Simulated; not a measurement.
**Swapping elements in the structure of Na$_{2}$S**

These are results of DFT PBE, scalar-relativistic, plane waves, PAW, not measurements. Settings: 420 eV cutoff, 8×8×8 k-mesh, Gaussian smearing of 0.02 eV, no spin polarisation.

Starting point, cell and atoms relaxed:

```cif
data_structure
_symmetry_space_group_name_H-M 'Fm-3m'
_symmetry_Int_Tables_number 225
_cell_length_a 6.5673
_cell_length_b 6.5673
_cell_length_c 6.5673
_cell_angle_alpha 90.000
_cell_angle_beta 90.000
_cell_angle_gamma 90.000
_cell_volume 283.24
loop_
_atom_site_label
_atom_site_type_symbol
_atom_site_symmetry_multiplicity
_atom_site_Wyckoff_symbol
_atom_site_fract_x
_atom_site_fract_y
_atom_site_fract_z
_atom_site_occupancy
Na1 Na 8 c 0.25000 0.75000 0.75000 1
S1 S 4 a 0.00000 0.00000 0.00000 1
```

Each substitution replaces an element on all its sites; cell and atoms are then relaxed within the symmetry of the start. The crystals needn't be the stable forms of their compositions. Lengths are those of the primitive cell. Mesh and smearing follow each crystal's size and gap, and all runs are without spin polarisation. Gaps are Kohn–Sham gaps over the whole zone.

Energies of formation count from the elements' standard states in the same functional (gases as molecules, bromine and mercury as crystals, carbon as graphite, phosphorus as black phosphorus), at zero temperature and without zero-point motion.

Spin-orbit coupling is left out, which matters for the bands and energies of heavy elements.

| change | formula | V (Å³/atom) | a (Å) | b (Å) | c (Å) | gap (eV) | space group | ΔH_f (eV/atom) |
| --- | --- | --- | --- | --- | --- | --- | --- | --- |
| none | Na2S | 23.60 | 4.644 | 4.644 | 4.644 | 2.45 | Fm-3m (225) | -1.084 |
| Na→Rb | Rb2S | 39.91 | 5.532 | 5.532 | 5.532 | 1.97 | Fm-3m (225) | -1.017 |
| Na→Li, S→O | Li2O | 8.25 | 3.271 | 3.271 | 3.271 | 4.98 | Fm-3m (225) | -1.841 |
| Na→Li | Li2S | 15.47 | 4.034 | 4.034 | 4.034 | 3.39 | Fm-3m (225) | -1.358 |
| Na→K | K2S | 34.56 | 5.273 | 5.273 | 5.273 | 2.33 | Fm-3m (225) | -1.077 |
| Na→Rb, S→O | Rb2O | 27.03 | 4.858 | 4.858 | 4.858 | 1.32 | Fm-3m (225) | -0.894 |
| S→Te | Na2Te | 32.77 | 5.181 | 5.181 | 5.181 | 2.04 | Fm-3m (225) | -0.940 |

Run times: 21 of the runs behind this took 2.2 to 39 s of wall time each (median 7.8 s), on 1 to 10 threads of Arm Neoverse N1 or Intel Xeon Platinum 8259CL (Skylake/Cascade Lake), where recorded. Some hosts were shared, and the program was a development build.
